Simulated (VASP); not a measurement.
## CdTe: relaxation of the atoms with PBEsol

The system is CdTe, a slab with vacuum.

```
CELL_PARAMETERS angstrom
6.41000 0.00000 0.00000
0.00000 4.53255 0.00000
0.00000 0.00000 18.26628
ATOMIC_POSITIONS crystal
Cd 0.50000 0.50000 0.43797
Cd 0.00000 0.00000 0.56203
Te 0.75000 0.00000 0.43797
Te 0.25000 0.50000 0.56203
```

```yaml
Program: VASP 6.6.1
Task: relaxation of the atoms
Functional: PBEsol
Potentials_or_basis: VASP PAW PBE potentials, release 64 (Cd, Te)
Cutoff: 520 eV
k_mesh: 4 × 6 × 1
Occupations: gaussian, width 0.05 eV
Spin: no spin polarisation
Dipole_correction: yes
Further_INCAR_settings: ALGO = Fast; EDIFF = 1e-06; IBRION = 2; EDIFFG = -0.015; NSW = 100
```

```yaml
Energy_gained_by_relaxing: 200.8 meV/atom
Ionic_steps: 24
Largest_force_after_relaxing: 0.003 eV/Å
Band_gap_on_the_k_mesh: 1.95 eV, direct
```

Forces in eV/Å, atoms in the order of the input:
```
Cd   0.002  0.000 -0.003
Cd   0.002  0.000  0.003
Te  -0.002  0.000  0.002
Te  -0.002  0.000 -0.002
```

Step by step:
| step | energy change (eV) | largest force (eV/Å) | pressure (GPa) |
| --- | --- | --- | --- |
| 1 | 0.0000 | 0.6911 | -0.14 |
| 2 | -0.0742 | 0.6559 | -0.09 |
| 3 | -0.2395 | 0.7029 | 0.05 |
| 4 | -0.3758 | 1.1188 | 0.23 |
| 5 | -0.4514 | 1.0384 | 0.15 |
| 6 | -0.6385 | 0.7195 | -0.12 |
| 7 | -0.7220 | 0.5364 | -0.63 |
| 8 | -0.7458 | 0.3478 | -0.47 |
| 9 | -0.7461 | 0.3632 | -0.48 |
| 10 | -0.7606 | 0.2931 | -0.42 |
| 11 | -0.7788 | 0.1877 | -0.30 |
| 12 | -0.7739 | 0.3774 | -0.02 |
| 13 | -0.7837 | 0.1950 | -0.19 |
| 14 | -0.7931 | 0.0916 | -0.14 |
| 15 | -0.7957 | 0.0852 | -0.09 |
| 16 | -0.7957 | 0.0946 | -0.09 |
| 17 | -0.7977 | 0.0779 | -0.09 |
| 18 | -0.8017 | 0.0360 | -0.10 |
| 19 | -0.8020 | 0.0695 | -0.12 |
| 20 | -0.8031 | 0.0219 | -0.10 |
| 21 | -0.8031 | 0.0380 | -0.11 |
| 22 | -0.8031 | 0.0242 | -0.11 |
| 23 | -0.8031 | 0.0302 | -0.12 |
| 24 | -0.8032 | 0.0032 | -0.11 |

Final structure:
```
CELL_PARAMETERS angstrom
6.41000 0.00000 0.00000
0.00000 4.53255 0.00000
0.00000 0.00000 18.26628
ATOMIC_POSITIONS crystal
Cd 0.53539 0.50000 0.48070
Cd 0.03539 0.00000 0.51930
Te 0.71461 0.00000 0.42020
Te 0.21461 0.50000 0.57980
```

Levels at points of the mesh, in eV from the valence-band top:
| k point | band 16 | band 17 | band 18 | band 19 | band 20 | band 21 |
| --- | --- | --- | --- | --- | --- | --- |
| (0.00, 0.00, 0.00) | -1.17 | -0.93 | 0.00 | 1.95 | 2.41 | 2.80 |
| (0.50, 0.00, 0.00) | -0.62 | -0.61 | -0.61 | 2.37 | 2.37 | 4.03 |
| (0.00, 0.50, 0.00) | -1.62 | -0.98 | -0.98 | 2.69 | 2.69 | 3.26 |
| (0.50, 0.50, 0.00) | -1.46 | -1.28 | -1.28 | 3.06 | 3.06 | 3.63 |

It took 12 min on 8 MPI ranks on Intel(R) Xeon(R) Platinum 8488C (Sapphire Rapids), on a shared host, peak memory 0.72 GiB a rank.

Caveat: the PAW data sets were made with another functional, which shifts forces and pressure a little; spin-orbit coupling is left out, which moves the levels of the heavy elements.
